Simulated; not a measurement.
All numbers below come from DFT PBE, scalar-relativistic, plane waves, PAW. Settings: cutoff 420 eV, Γ-centred meshes spaced at most about 0.3 Å⁻¹, and about 0.25 Å⁻¹ or finer for metals (2π included), Gaussian smearing. No spin polarisation.

Temperature and zero-point effects are left out.

Question: Order these relaxed structures of Be2Re by energy, lowest first, with the energy over the lowest of them.
A.

Space group Fd-3m:1 (No. 227). a = 6.183 Å, b = 6.183 Å, c = 6.183 Å, α = 90.00°, β = 90.00°, γ = 90.00°
```json
{"atom": "Be", "site": "16d", "symmetry": ".-3m", "x": "0.1250", "y": "0.6250", "z": "0.1250"}
{"atom": "Re", "site": "8a", "symmetry": "-43m", "x": "0.5000", "y": "0.0000", "z": "0.5000"}
```

B.

Space group I4/mmm (No. 139). a = 2.746 Å, b = 2.746 Å, c = 8.303 Å, α = 90.00°, β = 90.00°, γ = 90.00°
```csv
atom,site,symmetry,x,y,z
Be,4e,4mm,0.5000,0.5000,0.1838
Re,2a,4/mmm,0.0000,0.0000,0.0000
```

C.

Space group P6_3/mmc (No. 194). a = 4.374 Å, b = 4.374 Å, c = 7.135 Å, α = 90.00°, β = 90.00°, γ = 120.00°
| atom | site | symmetry | x | y | z |
| --- | --- | --- | --- | --- | --- |
| Be | 2a | -3m. | 0.0000 | 0.0000 | 0.0000 |
| Be | 6h | mm2 | 0.8311 | 0.6622 | 0.2500 |
| Re | 4f | 3m. | 0.3333 | 0.6667 | 0.0620 |

D.

Space group P6/mmm (No. 191). a = 3.711 Å, b = 3.711 Å, c = 2.606 Å, α = 90.00°, β = 90.00°, γ = 120.00°
```
atom  site  symmetry       x       y       z
  Be    2d      -6m2  0.3333  0.6667  0.5000
  Re    1a     6/mmm  0.0000  0.0000  0.0000
```

Answer: C (0 meV/atom), A (10 meV/atom), D (296 meV/atom), B (477 meV/atom). Forms: C hexagonal Laves (C14) type, P6_3/mmc; A cubic Laves (C15) type, Fd-3m; D P6/mmm; B MoSi2 (C11b) type, I4/mmm. Counting all near atoms (those within 1.25 times the shortest distance at each site; a plus sign parts nearer from farther groups): C has Be 6+6, Re 16; A has Be 6+6, Re 16; D has Be 3+8, Re 14; B has Be 4+9, Re 14. Origin: A, B and D, invented; C, reached from a Materials Project cell. Shaken at random and relaxed again, A came back.

The k mesh leaves some 4 meV/atom of noise in the energy of each metallic cell. These runs have no spin–orbit coupling, which can matter for Re. Cells without such a test can be saddle points. Some structure types and database cells were kept out of the candidates from the start, so a known form may be missing.
